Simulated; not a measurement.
# YSi2Ir2 (I4/mmm): a series of runs

One crystal, YSi2Ir2, is run at these levels: LDA, PBEsol, r2SCAN; tasks: projected density of states.

Program: an electronic-structure code. These are calculated values, not measurements. Logs are shortened: lines on timing, memory, paths and dates and some standing lists are left out, and cuts for length are marked.

## (1) The structure

Symmetry: I4/mmm, No. 139, tetragonal system. Conventional cell: a = 4.050 Å, b = 4.050 Å, c = 9.905 Å, α = 90.00°, β = 90.00°, γ = 90.00°. Ir (site symmetry -4m2) is surrounded by 4 Si at 2.37 Å. Y (site symmetry 4/mmm) is surrounded by 8 Si at 3.12 Å and 8 Ir at 3.20 Å. Si (site symmetry 4mm) has 4 Ir at 2.37 Å and 1 Si at 2.48 Å as nearest neighbours.

## (2) Projected density of states, LDA

Contents of input.yaml:

```yaml
crystal:
  lattice:
    - [-2.025, 2.025, 4.9525]
    - [2.025, -2.025, 4.9525]
    - [2.025, 2.025, -4.9525]
  atoms:
    - { symbol: Ir, position: [0.25, 0.75, 0.5] }
    - { symbol: Ir, position: [0.75, 0.25, 0.5] }
    - { symbol: "Y", position: [0.0, 0.0, 0.0] }
    - { symbol: Si, position: [0.625, 0.625, 0.0] }
    - { symbol: Si, position: [0.375, 0.375, 0.0] }
hamiltonian:
  xc: lda
  pseudopotentials: { kind: paw }
kpoints:
  mp_grid: { grid: [9, 9, 9] }
scf:
  occupations: { method: fermi_dirac, width: 0.05 }
  n_extra_bands: 12
output:
  forces: true
  stress: true
  eigenvalues: true
  dos: { projected: true, de: 0.05, nscf_kmesh: { grid: [14, 14, 14] } }
```

Potentials or basis: built-in PAW.

On the command line:

```
> dft run input.yaml --threads 2 --pin off --max-ram 5632MiB --backend cpu --events-out ev --progress --plain --runs-dir out
```

The program printed:

```text
Warning: RAYON_NUM_THREADS=2 ignored (pool sized by the plan → 2); use --threads N
scf.n_extra_bands = 12 over 27 filled bands (N_el = 53.0): the run solves 39 bands
Engine: dft, aarch64-unknown-linux-gnu
Pseudopotentials: kind: paw
Pseudopotential: Ir, paw, valence charge 17, recommended cutoff 420 eV (normal), Ir.paw
Pseudopotential: Y, paw, valence charge 11, recommended cutoff 420 eV (normal), Y.paw
Pseudopotential: Si, paw, valence charge 4, recommended cutoff 420 eV (normal), Si.paw
Functional definition: SPW92
  exchange = slater_x
  correlation = pw_c
Crystal: 5 atoms, lattice volume = 81.233 Å³
Basis set: ecut = 420 eV, 1621 PW (Γ)
Bands: 39, of which v1, the nominal top of the filled ones, is band 27 counted from 1 (26 counted from 0)
Symmetry: 16 space group operations
Space group: I4/mmm (ITA 139), of the structure as read, at distance tolerance 4.3e-5 Å
k-points: 75 of 729
Non-local potential: Ir, projectors of the file, l = 0: 3, l = 1: 2, l = 2: 2, l = 3: 1
Non-local potential: Y, projectors of the file, l = 0: 3, l = 1: 2, l = 2: 2, l = 3: 1
Non-local potential: Si, projectors of the file, l = 0: 2, l = 1: 2, l = 2: 2
PAW form: soft (Blöchl's): semilocal exchange-correlation on the pseudo side does not see the compensation charge
PAW frozen core: Ir, regenerated for the run's functional, and the local potential with it (the file was generated under x = pbe(κ = 0.804, μ = 0.2195149727645171), c = pbe(β = 0.06672455060314922))
PAW frozen core: Y, regenerated for the run's functional, and the local potential with it (the file was generated under x = pbe(κ = 0.804, μ = 0.2195149727645171), c = pbe(β = 0.06672455060314922))
PAW frozen core: Si, regenerated for the run's functional, and the local potential with it (the file was generated under x = pbe(κ = 0.804, μ = 0.2195149727645171), c = pbe(β = 0.06672455060314922))
PAW one-centre angular grid: Ir, 590 points (default); XC on 64 Gauss nodes
PAW one-centre angular grid: Y, 590 points (default); XC on 64 Gauss nodes
PAW one-centre angular grid: Si, 110 points (default); XC on 64 Gauss nodes
Initial density: superposition of atomic densities (neutral atoms: chi_scale 0, normalization atom), corrected by the library's trained network
Initial wavefunctions: pseudopotential atomic-orbital guess
Functional: x = slater, c = lda
SCF iter   1: F=—  HF=-28295.305778 eV  |F-HF|=—  |Δ(HF+E_count)|=         —  Δρ=5.72e-3  dr2=1.63e-2  ethr=1.77e-3  ⟨swp⟩=5.3  Hψ=11743  notcnv=0  defer=66
preconditioner: auto → Kerker (q_TF=auto, 2.541 Å⁻¹)  [metal: Δε(μ)=0.007 eV  Ē_g=12.227 eV  σ=0.050 eV  W_gap=0.04  n_scr=32 (ndim 8)  ℏωp=24.4 eV  f_vac=0.000  D(μ)=1.88/eV (n_scr^D=10)]
SCF iter   2: F=—  HF=-28295.304838 eV  |F-HF|=—  |Δ(HF+E_count)|=   9.40e-4  Δρ=3.14e-3  dr2=4.51e-3  ethr=3.08e-5  ⟨swp⟩=1.6  Hψ=3596  notcnv=0  defer=151
SCF iter   3: F=—  HF=-28295.304226 eV  |F-HF|=—  |Δ(HF+E_count)|=   6.13e-4  Δρ=4.12e-4  dr2=1.41e-4  ethr=8.52e-6  ⟨swp⟩=2.2  Hψ=3995  notcnv=0  defer=151
SCF iter   4: F=—  HF=-28295.304197 eV  |F-HF|=—  |Δ(HF+E_count)|=   2.87e-5  Δρ=9.62e-5  dr2=1.02e-5  ethr=2.66e-7  ⟨swp⟩=1.5  Hψ=2968  notcnv=0  defer=151
SCF iter   5: F=—  HF=-28295.304198 eV  |F-HF|=—  |Δ(HF+E_count)|=   9.57e-7  Δρ=1.83e-5  dr2=7.19e-7  ethr=1.92e-8  ⟨swp⟩=2.2  Hψ=3413  notcnv=0  defer=151
SCF iter   6: F=-28295.304198 eV  HF=-28295.304198 eV  |F-HF|=1.94e-8  |Δ(HF+E_count)|=   1.67e-7  Δρ=3.66e-6  dr2=2.52e-8  ethr=1.89e-10  ⟨swp⟩=9.1  Hψ=12922  notcnv=0
SCF 1 converged in 6 iterations: F = -28295.304198 eV  dr2 = 2.52e-8
NSCF: frozen V_eff on 244 k-points
SCF converged after 6 iterations
Free energy (F): -28295.304198 eV
Harris-Foulkes:  -28295.304198 eV  (|F-HF|=1.94e-8)
Internal energy: -28295.289277 eV  (E = F + TS)
E sigma→0 (E₀):  -28295.296737 eV
Entropy (-TS):   -0.014921 eV (-2.984 meV/atom)
Fermi energy:    16.364816 eV
--- Per-component energies (eV) ---
  E_band       = -449.206882
  E_kinetic    = 1646.688297
  E_local      = -4386.005066  (includes V_loc(G=0)·N_el)
  E_nonlocal   = 265.187665
  E_hartree    = 1733.097715
  E_xc         = -820.932209
  E_vxc        = -901.422517  (∫ρ·V_xc dr)
  E_paw        = -21603.865907  (= ΣΔE_a)
  E_vpaw       = -539.858760  (= ΣTr[D̂ρ^β])
  E_aug_tail   = 0.000135  (compensation charges beyond the density's cutoff)
  E_ewald      = -5130.781358
  E_core_change = 1.321452  (= ΣΔE_core)
  E_smearing   = -0.014921  (= −TS)
  E_closure    = -0.000000  (closes the sum)
  Σ components = -28295.304198   (vs F -28295.304198, Δ=0.00e0)
--- Forces (eV/Å), atoms counted from 1 ---
  atom   1  Ir    -0.00000000     0.00000000     0.00000000
  atom   2  Ir     0.00000000     0.00000000    -0.00000000
  atom   3  Y     -0.00000000     0.00000000     0.00000000
  atom   4  Si    -0.00000000     0.00000000    -0.65191042
  atom   5  Si     0.00000000    -0.00000000     0.65191042
  max |Σ_I F_I| component: 6.94e-18 eV/Å
--- Stress (GPa, compression-positive) ---
       -3.870959       0.000000       0.000000
        0.000000      -3.870959      -0.000000
        0.000000      -0.000000      -2.749103
  P = ⅓ Tr σ = -3.4970 GPa (-34.970 kbar)
--- Band table (eV; the first three rows and the last of 75) ---
  k-point 0: bands = ["-76.2353", "-76.2140", "-33.2716", "-33.2716", "-33.0449", "-33.0449", "-32.9597", "-32.9088", "-26.0784", "-6.1664", "-6.1341", "-6.1341", "4.3802", "7.5053", "9.1544", "10.5639", "10.8555", "10.8555", "12.7581", "13.4104", "13.4104", "13.8249", "14.2567", "15.0863", "15.0968", "15.0968", "15.6741", "16.8675", "18.8537", "18.8537", "18.9543", "19.9102", "20.4435", "20.6380", "21.8677", "21.8677", "24.4288", "24.9668", "24.9668"]
  k-point 1: bands = ["-76.2340", "-76.2152", "-33.2751", "-33.2429", "-33.0753", "-33.0424", "-32.9566", "-32.9116", "-26.0771", "-6.1642", "-6.1496", "-6.1451", "4.6385", "7.6198", "9.3574", "10.4546", "10.9267", "11.0317", "12.2563", "12.7689", "13.7959", "13.9214", "14.2451", "14.6199", "14.7628", "15.0050", "15.5954", "17.1047", "17.3570", "19.3071", "19.5664", "20.3530", "20.6282", "21.2247", "21.8492", "22.7786", "23.5840", "24.1671", "24.8264"]
  k-point 2: bands = ["-76.2308", "-76.2183", "-33.2838", "-33.1698", "-33.1518", "-33.0358", "-32.9487", "-32.9189", "-26.0739", "-6.1849", "-6.1728", "-6.1588", "5.3169", "7.8952", "9.4370", "10.5067", "11.3098", "11.3884", "11.5046", "11.7955", "13.5140", "13.9173", "14.1300", "14.2268", "14.3065", "14.7957", "15.4403", "16.7253", "17.3352", "19.7799", "20.2227", "20.7203", "20.9812", "21.0000", "21.3564", "22.4890", "24.1562", "24.2412", "24.4021"]
  k-point 74: bands = ["-76.2346", "-76.2146", "-33.2654", "-33.2649", "-33.0524", "-33.0518", "-32.9587", "-32.9101", "-26.0761", "-6.1914", "-6.1459", "-6.1294", "5.5215", "6.1812", "9.5248", "10.6357", "10.7669", "10.8947", "11.9543", "12.2801", "12.8585", "13.2325", "14.9504", "14.9928", "15.3963", "16.6561", "16.9833", "18.1631", "18.5939", "19.2991", "19.4802", "19.8338", "19.8960", "21.4118", "21.6018", "21.8867", "22.0466", "22.6538", "23.1677"]
```

Run time: 39 s. Hardware: 2 threads of Arm Neoverse N1, shared host; peak memory 0.59 GiB.

What came out:

| Quantity | Value |
| --- | --- |
| Free energy | -28295.3042 eV |
| Pressure | -3.5 GPa |
| Largest force | 0.652 eV/Å |
| Band gap on the k mesh | none (metal or under the smearing width) |
| Density of states at the Fermi level | 2.32 states/eV per cell |

Forces in eV/Å, atoms in the order of the input:
```
Ir   0.000  0.000  0.000
Ir   0.000  0.000  0.000
Y    0.000  0.000  0.000
Si   0.000  0.000 -0.652
Si   0.000  0.000  0.652
```

Levels at points of the mesh, in eV from the Fermi level:
| k point | band 24 | band 25 | band 26 | band 27 | band 28 | band 29 | band 30 | band 31 |
| --- | --- | --- | --- | --- | --- | --- | --- | --- |
| (0.00, 0.00, 0.00) | -1.28 | -1.27 | -1.27 | -0.69 | 0.50 | 2.49 | 2.49 | 2.59 |

States per cell in windows of 1 eV (zero at the Fermi level; states under -8 eV left out):
| from (eV) | total | Ir 5d | Si 3p | Y 4d | Ir 6s | Si 3s | Y 5s |
| --- | --- | --- | --- | --- | --- | --- | --- |
| -8.0 | 0.42 | 0.16 | 0.14 | 0.02 | 0.07 | 0.01 | 0.00 |
| -7.0 | 2.31 | 0.96 | 0.83 | 0.10 | 0.21 | 0.09 | 0.07 |
| -6.0 | 3.52 | 2.19 | 0.95 | 0.14 | 0.11 | 0.03 | 0.05 |
| -5.0 | 5.62 | 3.68 | 1.21 | 0.31 | 0.11 | 0.10 | 0.08 |
| -4.0 | 4.41 | 3.01 | 0.83 | 0.27 | 0.07 | 0.06 | 0.03 |
| -3.0 | 4.72 | 3.67 | 0.54 | 0.24 | 0.04 | 0.07 | 0.03 |
| -2.0 | 2.45 | 1.31 | 0.45 | 0.44 | 0.04 | 0.07 | 0.03 |
| -1.0 | 1.62 | 0.54 | 0.33 | 0.49 | 0.05 | 0.05 | 0.03 |
| 0.0 | 2.21 | 0.98 | 0.41 | 0.63 | 0.04 | 0.03 | 0.03 |
| 1.0 | 2.34 | 0.86 | 0.39 | 0.82 | 0.05 | 0.07 | 0.02 |
| 2.0 | 2.23 | 0.27 | 0.27 | 1.13 | 0.09 | 0.21 | 0.06 |
| 3.0 | 3.45 | 0.27 | 0.44 | 1.82 | 0.18 | 0.38 | 0.12 |
| 4.0 | 3.90 | 0.36 | 0.74 | 1.53 | 0.41 | 0.33 | 0.19 |
| 5.0 | 3.49 | 0.34 | 1.15 | 0.80 | 0.25 | 0.21 | 0.27 |
| 6.0 | 2.63 | 0.20 | 0.74 | 0.35 | 0.19 | 0.10 | 0.27 |
| 7.0 | 2.42 | 0.12 | 0.53 | 0.17 | 0.21 | 0.04 | 0.11 |

Caveat: the PAW data sets come from PBE, with cores solved anew for the run's functional, which leaves a small shift of forces and pressure; the density of states is complete only up to the lowest level of the last band computed. Spin-orbit coupling is left out, which matters for the levels of Ir.

(Continued in part 2 of 2.)
